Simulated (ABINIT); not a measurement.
Runs of ABINIT 10.8.3 (patched build) on CaAs2Pd2. The structure is tetragonal, space group I4/mmm (No. 139). The conventional cell has a = 4.310 Å, b = 4.310 Å, c = 10.227 Å, α = 90.00°, β = 90.00°, γ = 90.00°. Around Pd (site symmetry -4m2) lie 4 As at 2.53 Å. As (site symmetry 4mm) has 1 As at 2.46 Å and 4 Pd at 2.53 Å as nearest neighbours. Ca (site symmetry 4/mmm) has 8 As at 3.29 Å and 8 Pd at 3.34 Å as nearest neighbours. The cell is a database's computed one.

```tsv
level	potentials or basis	k mesh	gap on the mesh (eV)	pressure (GPa)	largest force (eV/Å)
PBE	JTH PAW PBE v2.0	4 × 4 × 4	none	2.1	(a)
PBEsol	JTH PAW PBE v2.0	5 × 5 × 5	none	-2.7	0.21
LDA	JTH PAW LDA v2.0	4 × 4 × 4	none	-5.7	0.42
PBEsol	JTH PAW PBE v2.0	4 × 4 × 4	none	-2.6	0.28
PBE	JTH PAW PBE v2.0	5 × 5 × 5	none	(b)	0.02
LDA	JTH PAW LDA v2.0	5 × 5 × 5	none	-5.9	0.35
```

Alike in all rows: task single point; no spin polarisation; cell as given; cutoff (eV) 626; smearing fermi-dirac 0.05 eV; the mesh is coarse, so values aren't converged.

**Question.** Estimate the missing entries.

**Answer.** (a) 0.05; (b) 2.0.

Caveats: all runs use coarse meshes; the PAW data sets were made with another functional, which shifts forces and pressure a little (some runs).

A k mesh can miss the band edges, and the runs leave out spin-orbit coupling on As, Pd.

A gap of «none» marks a metal or a gap under the smearing width.

Wall times with 5 atoms in the input: LDA single point (2 runs), 3.7 to 5.9 min each; PBE single point (2 runs), 3.8 to 6.1 min each; PBEsol single point (2 runs), 4.2 to 6.2 min each. They ran on one thread of Arm Neoverse V2. Launch command: `abinit run.abi > log 2>&1`. This isn't a like-for-like benchmark. The hosts were shared, so the times are rough.
